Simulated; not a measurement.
HfS2:

```
Hf S
1.0
     3.63966    0.00000    0.00000
    -1.81983    3.15204    0.00000
     0.00000    0.00000    6.05556
Hf S
1 2
Cartesian
  0.0000 0.0000 0.0000
  0.0000 2.1014 1.4294
  1.8198 1.0507 4.6262
```

The cell is a database's computed one.

- Program: an electronic-structure code
- Task: relaxation of cell and atoms
- Functional: HISS
- Potentials or basis: built-in PAW
- Cutoff: 420 eV (not typed: the program's choice for these potentials)
- k mesh: 4 × 4 × 3
- Occupations: fermi-dirac, width 0.05 eV
- Spin: no spin polarisation

At the start: volume 23.16 Å³/atom.

Problem. How do energy, volume and symmetry change on relaxing?

Solution. It ends after 7 steps and the volume is 24.80 Å³/atom (+7.1 %); space group P-3m1 (No. 164, to 0.05 Å).

The path:
```csv
step,energy change (eV),largest force (eV/Å),volume (Å³)
1,0.0000,0.0939,69.47
2,-0.0056,0.0219,71.04
3,-0.0070,0.0242,71.90
4,-0.0082,0.0270,73.25
5,-0.0085,0.0086,74.05
6,-0.0085,0.0007,74.40
7,-0.0099,0.0001,74.40
```

Final structure:
```
Hf S
1.0
     3.66229    0.00000    0.00000
    -1.83115    3.17164    0.00000
     0.00000    0.00000    6.40503
Hf S
1 2
Direct
  0.00000 0.00000 0.00000
  0.33333 0.66667 0.22084
  0.66667 0.33333 0.77916
```

Caveat: the k mesh is coarse (spacing up to 0.50 Å⁻¹), so the values aren't converged, least of all with exact exchange; the plane-wave basis is chosen anew once the cell has moved, so the energies of steps on either side of that aren't comparable; the PAW data sets come from PBE, with cores solved anew for the run's functional, which leaves a small shift of forces and pressure.

The HISS cell relaxation behind this (3 atoms in its input) needed 1.7 min on 2 threads of Intel Xeon Platinum 8581C (Emerald Rapids), with a peak memory of 1.2 GiB. Launch command: `dft run input.yaml --threads 2 --pin off --max-ram 5632MiB --backend cpu --events-out ev --progress --plain --runs-dir out`. The host was shared, so the time is rough. The program was a development build.
